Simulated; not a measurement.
Input and command of a calculation (plane waves; scalar-relativistic PAW potentials unless the input names others):

```yaml
crystal:
  lattice:
    - [4.2048870511, 0.0, 0.0]
    - [-2.1024435256, 3.6415390063, 0.0]
    - [0.0, 0.0, 6.5782067745]
  atoms:
    - { symbol: "Y", position: [0.0, 0.0, 0.0] }
    - { symbol: Al, position: [0.3333333333, 0.6666666667, 0.6447675395] }
    - { symbol: Al, position: [0.6666666667, 0.3333333333, 0.3552324605] }
    - { symbol: Si, position: [0.3333333333, 0.6666666667, 0.2596977796] }
    - { symbol: Si, position: [0.6666666667, 0.3333333333, 0.7403022204] }
basis:
  ecutwfc: 420
kpoints:
  mp_grid: { grid: [1, 1, 1] }
hamiltonian:
  xc: lda
scf:
  occupations: { method: gaussian, width: 0.1 }
  max_iter: 75
output:
  forces: true
  eigenvalues: true
  stress: true
```

```bash
dft run input.yaml --threads 1 --pin off --max-ram 2560MiB --backend cpu --events-out ev --progress --plain --runs-dir out
```

Abridged log:
```
Basis set: ecut = 420 eV, 1935 PW (Γ)
Bands: 18, of which v1, the nominal top of the filled ones, is band 13 counted from 1 (12 counted from 0)
Symmetry: 12 space group operations
k-points: 1
SCF iter   1: F=—  HF=-5974.918005 eV  |F-HF|=—  |Δ(HF+E_count)|=         —  Δρ=3.63e-2  dr2=1.98e0  ethr=1.77e-3  ⟨swp⟩=5.0  Hψ=89  notcnv=0
SCF iter   2: F=—  HF=-5974.476976 eV  |F-HF|=—  |Δ(HF+E_count)|=   4.41e-1  Δρ=1.94e-2  dr2=5.69e-1  ethr=1.77e-3  ⟨swp⟩=2.0  Hψ=39  notcnv=0
SCF iter   3: F=—  HF=-5974.324354 eV  |F-HF|=—  |Δ(HF+E_count)|=   1.53e-1  Δρ=9.17e-3  dr2=1.23e-1  ethr=1.77e-3  ⟨swp⟩=2.0  Hψ=32  notcnv=0
SCF iter   4: F=—  HF=-5974.308988 eV  |F-HF|=—  |Δ(HF+E_count)|=   1.54e-2  Δρ=2.83e-3  dr2=1.44e-2  ethr=4.93e-4  ⟨swp⟩=2.0  Hψ=27  notcnv=0
SCF iter   5: F=—  HF=-5974.308332 eV  |F-HF|=—  |Δ(HF+E_count)|=   6.56e-4  Δρ=6.24e-4  dr2=7.04e-4  ethr=5.78e-5  ⟨swp⟩=1.0  Hψ=18  notcnv=0
SCF iter   6: F=—  HF=-5974.308352 eV  |F-HF|=—  |Δ(HF+E_count)|=   2.01e-5  Δρ=1.71e-4  dr2=6.55e-5  ethr=2.82e-6  ⟨swp⟩=3.0  Hψ=30  notcnv=0
SCF iter   7: F=—  HF=-5974.308365 eV  |F-HF|=—  |Δ(HF+E_count)|=   1.31e-5  Δρ=4.27e-5  dr2=3.77e-6  ethr=2.62e-7  ⟨swp⟩=2.0  Hψ=27  notcnv=0
SCF iter   8: F=-5974.308366 eV  HF=-5974.308366 eV  |F-HF|=7.89e-9  |Δ(HF+E_count)|=   4.60e-7  Δρ=7.32e-6  dr2=6.47e-8  ethr=4.00e-10  ⟨swp⟩=3.0  Hψ=66  notcnv=0
SCF 1 converged in 8 iterations: F = -5974.308366 eV  dr2 = 6.47e-8
SCF converged after 8 iterations
Free energy (F): -5974.308366 eV
Harris-Foulkes:  -5974.308366 eV  (|F-HF|=7.89e-9)
Internal energy: -5974.218772 eV  (E = F + TS)
E sigma→0 (E₀):  -5974.263569 eV
Entropy (-TS):   -0.089594 eV (-17.919 meV/atom)
Fermi energy:    8.823917 eV
--- Forces (eV/Å), atoms counted from 1 ---
  atom   1  Y      0.00000000     0.00000000     0.00000000
  atom   2  Al     0.00000000     0.00000000     1.13339734
  atom   3  Al     0.00000000     0.00000000    -1.13339734
  atom   4  Si     0.00000000     0.00000000     1.02125301
  atom   5  Si     0.00000000     0.00000000    -1.02125301
--- Stress (GPa, compression-positive) ---
       38.223096       0.000000       0.000000
        0.000000      38.223096       0.000000
        0.000000       0.000000     -21.619649
  P = ⅓ Tr σ = 18.2755 GPa (182.755 kbar)
```

Problem. Find the fault.

Solution. The fault is one k-point for a small cell (kpoints.mp_grid.grid: [12, 12, 6] → [1, 1, 1], the first being the value of the sound run). Setting it back cures it. The run converged all the same, with an energy at zero smearing 3.3 eV/atom above the reference's, pressure 18.28 GPa, largest force 1.133 eV/Å, no gap on the mesh, so convergence alone doesn't show that an input is right. A reference run from the same start on usual settings converged with pressure -3.91 GPa, largest force 0.031 eV/Å, no gap on the mesh.

Time: 2.1 s on 1 thread of Intel(R) Xeon(R) Processor @ 2.50GHz (Skylake/Cascade Lake), on a shared host, peak memory 0.29 GiB.